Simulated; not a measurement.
# Ta2O5 under changes of volume

One of the cells (13.840 Å³/atom); the others are scaled copies at fixed shape and fractional positions:

```xyz
7
Lattice="3.8414 0.0000 0.0000 0.0000 3.8627 0.0000 -1.8189 0.0000 6.5290" Properties=species:S:1:pos:R:3 pbc="T T T"
Ta    0.9667    0.0000    1.3625
Ta    1.0558    0.0000    5.1665
O     1.0112    0.0000    3.2645
O     2.8771    0.0000    0.8447
O    -0.8547    0.0000    5.6843
O     0.9311    1.9314    1.3167
O     1.0914    1.9314    5.2123
```

The cell comes from a database or a generator and needn't be the stable form of this composition.

| Quantity | Value |
| --- | --- |
| Program | unnamed code |
| Functional | PBE |
| Potentials or basis | built-in PAW |
| Cutoff | 420 eV (not typed: the program's choice for these potentials) |
| k mesh | 7 × 7 × 4 |
| Occupations | fermi-dirac, width 0.05 eV |
| Spin | no spin polarisation |

```csv
volume (Å³/atom),energy over the lowest point (meV/atom),pressure (GPa),gap on the mesh (eV),largest force (eV/Å)
13.009,66.10,21.0,2.49,0.160
13.286,35.32,14.8,2.44,0.114
13.563,?,?,?,?
13.840,3.24,4.2,2.33,0.069
14.117,0.00,-0.4,2.28,0.057
14.393,4.20,-4.4,2.23,0.080
14.670,15.08,-8.1,2.18,0.111
```

What does the run at 13.563 Å³/atom give?

Energy over the lowest point 14.70 meV/atom; pressure 9.2 GPa; gap on the mesh 2.38 eV; largest force 0.090 eV/Å.

Worked out: A Birch-Murnaghan fit of order 3 (a polynomial in V^(-2/3)) to the other rows has its minimum at 14.09 Å³/atom with B0 = V·E''(V) = 220 GPa and B' = 4.3 at fixed shape and positions, which overstates the stiffness. It gives 14.70 meV/atom at 13.563 Å³/atom, against the run's 14.70, and -dE/dV = 9.2 GPa, against 9.2. A straight line through the other rows of the gap, of slope -2.59 eV per unit of ln V, gives 2.38 eV, against the run's 2.38.

Energies are extrapolated to zero smearing.

Caveats: odd divisions of the mesh miss points on the zone boundary, where band edges often lie, so the gap on the mesh can be too wide; spin-orbit coupling is left out, which moves the levels of the heavy elements.

A mesh can miss the band edges.

Cost: 7 timed runs behind this (PBE single point; inputs of 7 atoms) took 2.6 to 4.3 s of wall time each (median 2.7 s), on 4 threads of Arm Neoverse V2. Launch command: `dft run input.yaml --threads 4 --pin off --max-ram 11264MiB --backend cpu --events-out ev --progress --plain --runs-dir out`. The hosts were shared, so the times are rough. The program was a development build.
